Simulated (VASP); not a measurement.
A run of VASP 6.6.1 is set up as follows.

INCAR

```
SYSTEM = TePb
ALGO = Normal
EDIFF = 1E-6
ENCUT = 500
GGA = PE
GGA_COMPAT = .FALSE.
ISIF = 2
ISMEAR = 0
LASPH = .TRUE.
LCHARG = .FALSE.
LREAL = .FALSE.
LWAVE = .FALSE.
NBANDS = 17
NELM = 120
PREC = Accurate
SIGMA = 0.01
```

File KPOINTS:

```
k-points
0
G
  8 8 8
  0 0 0
```

The input POSCAR:

```
TePb
1.0
    0.0000000000      3.2678555432      3.2678555432
    3.2678555432      0.0000000000      3.2678555432
    3.2678555432      3.2678555432      0.0000000000
Te Pb
1 1
Direct
    0.5000000000      0.5000000000      0.5000000000
    0.0000000000      0.0000000000      0.0000000000
```

Potentials or basis: VASP PAW PBE potentials, release 64 (Te, Pb_d).

Run with:

```sh
$ cat potpaw_PBE.64/Te/POTCAR potpaw_PBE.64/Pb_d/POTCAR > POTCAR
$ mpirun -np 1 vasp_std > vasp.out
```

Question: Predict the pressure.

Answer: 0.6 GPa.

Question: Predict the band gap on the k mesh.

Answer: 0.80 eV.

Caveat: spin-orbit coupling is left out, which moves the levels of the heavy elements.

**The experiment to reproduce.**

From a printed reference work, monograph, for a bulk crystal of TePb at 4.2 K: band gap 0.19 eV (direct).

A measured gap of TePb is 0.19 eV (direct; 4.2 K; a printed reference work, monograph); the calculated 0.80 eV misses it by +0.61 eV. Spin-orbit coupling on Pb, Te is left out. The value is that of PBE on a finite k mesh, which can miss the band edges, without temperature or zero-point motion.

Cost: the PBE single point behind this (2 atoms in its input) took 25 s of wall time on one MPI rank of Intel Xeon (Emerald Rapids). The host was shared with other jobs.
